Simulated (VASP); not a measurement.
The system is SnAs.

```
Sn As
1.0
     0.00000    2.84050    2.84050
     2.84050    0.00000    2.84050
     2.84050    2.84050    0.00000
Sn As
1 1
Direct
  0.00000 0.00000 0.00000
  0.50000 0.50000 0.50000
```

- Program: VASP 6.6.1
- Task: relaxation of cell and atoms
- Functional: PBE
- Dispersion: D3(BJ)
- Potentials or basis: VASP PAW PBE potentials, release 64 (Sn_d, As)
- Cutoff: 600 eV
- k mesh: 10 × 10 × 10
- Occupations: gaussian, width 0.03 eV
- Spin: no spin polarisation

At the start: pressure 1.9 GPa; volume 22.92 Å³/atom.

**Question.** Where does the relaxation end?

**Answer.** Over 3 steps the energy falls by 3.4 meV/atom and the volume is 23.50 Å³/atom (+2.5 %); space group Fm-3m (No. 225, to 0.05 Å).

Step by step:
```csv
step,energy change (eV),largest force (eV/Å),pressure (GPa),volume (Å³)
1,0.0000,0.0000,1.89,45.84
2,-0.0047,0.0000,-0.95,47.65
3,-0.0067,0.0000,-0.02,46.99
```

Final structure:
```
Sn As
1.0
     0.00000    2.86420    2.86420
     2.86420    0.00000    2.86420
     2.86420    2.86420    0.00000
Sn As
1 1
Direct
  0.00000 0.00000 0.00000
  0.50000 0.50000 0.50000
```

Caveat: pairwise dispersion overbinds metals, which lowers pressure and volume.

Time and hardware: the PBE+D3(BJ) cell relaxation behind this (2 atoms in its input) took 30 s (wall time) on one MPI rank of AMD EPYC 9R45 (Zen 5). The command was `mpirun -np 1 vasp_std > vasp.out`. The host was shared, so the time is rough.
